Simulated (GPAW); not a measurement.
# TlBr in GPAW: convergence with convergence criteria

Input of the first run (convergence criteria density=0.001 energy=0.01 eigenstates=0.0001); the others differ in this setting and in those tied to it:

The input run.py:

```python
from ase.dft.bandgap import bandgap
from ase.io import read, write
from ase.units import GPa
from gpaw import GPAW, PW

atoms = read('POSCAR')

calc = GPAW(mode=PW(600),
            xc='LDA',
            kpts={'size': (7, 7, 7), 'gamma': True},
            occupations={'name': 'fermi-dirac', 'width': 0.05},
            nbands=19,
            convergence={'density': 0.001, 'energy': 0.01, 'eigenstates': 0.0001},
            maxiter=100,
            txt='gpaw.txt')
atoms.calc = calc
energy = atoms.get_potential_energy()
forces = atoms.get_forces()
stress = atoms.get_stress()
calc.write('gs.gpw')
write('result.traj', atoms)
print(f'Energy: {energy:.6f} eV')
print('Forces (eV/A):')
print(forces.round(4))
print('Stress (GPa):', (stress / GPa).round(3))
print('Fermi level:', round(calc.get_fermi_level(), 4), 'eV')
print(f'Gap: {bandgap(calc)[0]:.4f} eV, direct: {bandgap(calc, direct=True)[0]:.4f} eV')
```

The input POSCAR:

```
TlBr
1.0
    0.0000000000      3.3420417635      3.3420417635
    3.3420417635      0.0000000000      3.3420417635
    3.3420417635      3.3420417635      0.0000000000
Tl Br
1 1
Direct
    0.0000000000      0.0000000000      0.0000000000
    0.5000000000      0.5000000000      0.5000000000
```

Potentials or basis: the program's PAW data sets (release 1.2.1) made for this functional, pw.

Launch:

```sh
$ OMP_NUM_THREADS=1 python run.py
```

The cell comes from a database or a generator and needn't be the stable form of this composition.

Hardware: 1 thread of Arm Neoverse V1 (shared host).

```tsv
convergence criteria	energy less the tightest run, at zero smearing (meV/atom)	SCF cycles	CPU time (s)	peak memory (GiB)
density=0.001 energy=0.01 eigenstates=0.0001	0.00	6	13	0.17
default	0.00	8	17	0.17
density=1e-05 energy=1e-05	0.00	9	18	0.17
density=1e-05 forces=0.0001	0.00	10	19	0.17
density=1e-06 energy=1e-06 eigenstates=1e-10	0.00	10	22	0.17
```

Against the tightest run, the energy stays within 1 meV/atom from density=0.001 energy=0.01 eigenstates=0.0001 on. The tightest run that finished is the yardstick and may itself not be fully converged.

Caveat, for the tightest run too: spin-orbit coupling is left out, which as a rule narrows the gap of such compounds by several tenths of an eV; an odd mesh through Γ misses points on the zone boundary, where band edges often lie.
